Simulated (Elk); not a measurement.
An Elk run on SiNi with settings drawn from a wide range, so not all are converged; totals and levels move with the basis, and no second program has checked them. The calculation used Elk 11.2.3 with local patches, DFT, PBE, all-electron APW+lo, Dirac cores, scalar-relativistic bands. Elk's input is in atomic units.

Command: `OMP_NUM_THREADS=1 elk` The run took 2 min on 1 thread of Arm Neoverse N1 (shared host), peak memory 0.13 GiB.

```
tasks
  0
  110
  115

xctype
  20

rgkmax
  6

gmaxvr
  16

lmaxapw
  12

lmaxo
  8

lmaxi
  3

nrmtscf
  1

nempty
  12

epspot
  1e-05

epsengy
  1e-05

maxscl
  60

swidth
  0.008

stype
  3

lradstp
  4

mixtype
  3

hmaxvr
  6

tforce
  .false.

sppath
  './'

avec
  5.63421044225 0.00000000000 0.00000000000
  0.00000000000 6.28049092055 0.00000000000
  0.00000000000 0.00000000000 8.95541053757

atoms
  2
  'Si.in'
  2
  0.000000000000 0.000000000000 0.156856840000   0.000 0.000 0.000
  0.500000000000 0.500000000000 0.843143160000   0.000 0.000 0.000
  'Ni.in'
  2
  0.000000000000 0.000000000000 0.657504410000   0.000 0.000 0.000
  0.500000000000 0.500000000000 0.342495590000   0.000 0.000 0.000

ngridk
  8 7 5
```

Muffin-tin radii in the species files: Si 1.75, Ni 1.90 bohr.

The cell is the one relaxed in the Materials Project (mp-999192), not relaxed further here; entries there can be hypothetical. The listed cell was then made from it by scaling, straining or moving an atom.

Spin polarisation is left out, and whether a magnetic state lies lower isn't shown here.

What does the run give?

It converged; total energy -3621.7060 Ha, charge error 0.0322 e; sphere charges Si1 11.14, Si2 11.14, Ni3 26.11, Ni4 26.11 e; gap none; Si1 core levels 1s 1781.0, 2s 134.8, 2p1/2 91.3, 2p3/2 90.6 eV below the Fermi level; 18 SCF iterations.
